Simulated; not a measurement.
How much do the gradients of Ca₃P₂O₈ depend on the method?

Cell: a Materials Project structure (computed, not necessarily an observed phase), atoms as given.

Space group C2 (No. 5); a = 5.6217, b = 8.9201, c = 7.2338 Å, β = 90.54°.

| site | Wyckoff | site symmetry | x | y | z |
| --- | --- | --- | --- | --- | --- |
| Ca1 | 2a | 2 | 0.5000 | 0.8117 | 0.0000 |
| Ca2 | 4c | 1 | 0.4948 | 0.4918 | 0.7270 |
| P4 | 2b | 2 | 0.5000 | 0.8485 | 0.5000 |
| P5 | 2a | 2 | 0.5000 | 0.1527 | 0.0000 |
| O6 | 4c | 1 | 0.7262 | 0.9483 | 0.4941 |
| O8 | 4c | 1 | 0.5118 | 0.7523 | 0.6806 |
| O10 | 4c | 1 | 0.4805 | 0.2507 | 0.1715 |
| O12 | 4c | 1 | 0.7252 | 0.0445 | 0.0084 |

One atom of each set is listed; the run and its k-mesh use a cell of 13 atoms with edges of 5.27, 5.27, 7.23 Å.

First run. Computed with an electronic-structure code: DFT, PBE, plane waves and PAW, scalar-relativistic, 420 eV cutoff, Γ-centred 5×5×4 k-points, Fermi–Dirac smearing 0.02 eV.

```csv
site,V_zz (10²¹ V/m²),η
Ca1,-3.79,0.61
Ca2,-2.07,0.68
P4,-0.83,0.70
P5,2.58,0.77
O6,9.10,0.19
O8,9.70,0.42
O10,7.50,0.40
O12,7.82,0.37
```

Second run. The same atoms and settings, except that the gradients are read without the response of the frozen cores to their surroundings (frozen_core: stored), which the first run includes.

Problem. Given the first result, estimate the second.

Solution. 

```csv
site,V_zz,η,change of V_zz
Ca1,-3.77,0.62,+0.02
Ca2,-2.06,0.68,+0.01
P4,-0.81,0.74,+0.02
P5,2.66,0.75,+0.08
O6,9.38,0.19,+0.28
O8,9.99,0.42,+0.29
O10,7.75,0.39,+0.25
O12,8.06,0.37,+0.24
```

The largest change of V_zz is on O8, from 9.70 to 9.99. In per cent, |V_zz| changes by -1 to 0 on Ca, -3 to +3 on P, +3 on O (all sites that start above 0.5).

Of two timed runs behind this (inputs of 13 atoms), the shorter needed 43 s of wall time and the longer 47 s, on one thread of Arm Neoverse V2. Launch command: `dft run input.yaml --threads 1 --pin off --max-ram 2560MiB --backend cpu --events-out ev --progress --plain --runs-dir out`. The hosts were shared, so the times are rough. The program was a development build.
